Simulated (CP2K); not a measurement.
# SnTe: equation of state with PBE

SnTe:

```xyz
2
Lattice="4.4560 0.0000 0.0000 2.2280 3.8590 0.0000 2.2280 1.2863 3.6383" Properties=species:S:1:pos:R:3 pbc="T T T"
Te    4.4560    2.5727    1.8191
Sn    0.0000    0.0000    0.0000
```

| Item | Value |
| --- | --- |
| Program | CP2K 2026.2 |
| Task | equation of state |
| Functional | PBE |
| Potentials or basis | POTENTIAL_UZH Te GTH-PBE-q6, Sn GTH-PBE-q4; TZVP-MOLOPT-PBE-GTH basis |
| Density cutoff | 8163 eV |
| k mesh | 7 × 7 × 7 |
| Occupations | fermi-dirac, width 0.05 eV |
| Spin | no spin polarisation |

| Property | Result |
| --- | --- |
| Equilibrium volume | 33.41 Å³/atom (rough: see the caveat) |
| Bulk modulus | 39 GPa (rough) |

Energy against volume, from the lowest point:
| volume (Å³/atom) | energy (meV/atom) |
| --- | --- |
| 29.404 | 73.88 |
| 30.030 | 50.54 |
| 30.656 | 32.23 |
| 31.281 | 18.45 |
| 31.907 | 8.75 |
| 32.532 | 2.72 |
| 33.158 | 0.00 |

All runs of the series together: 110 s on 1 thread of Arm Neoverse V1, on a shared host.

Caveat: the minimum lies near or beyond the end of the volumes run; this odd mesh misses L, where the gap lies, so gap, dielectric constants and Born charges aren't listed; the basis of atomic orbitals isn't converged, which shifts pressures, moduli and gaps. Spin-orbit coupling is left out, which matters for the levels of Te.
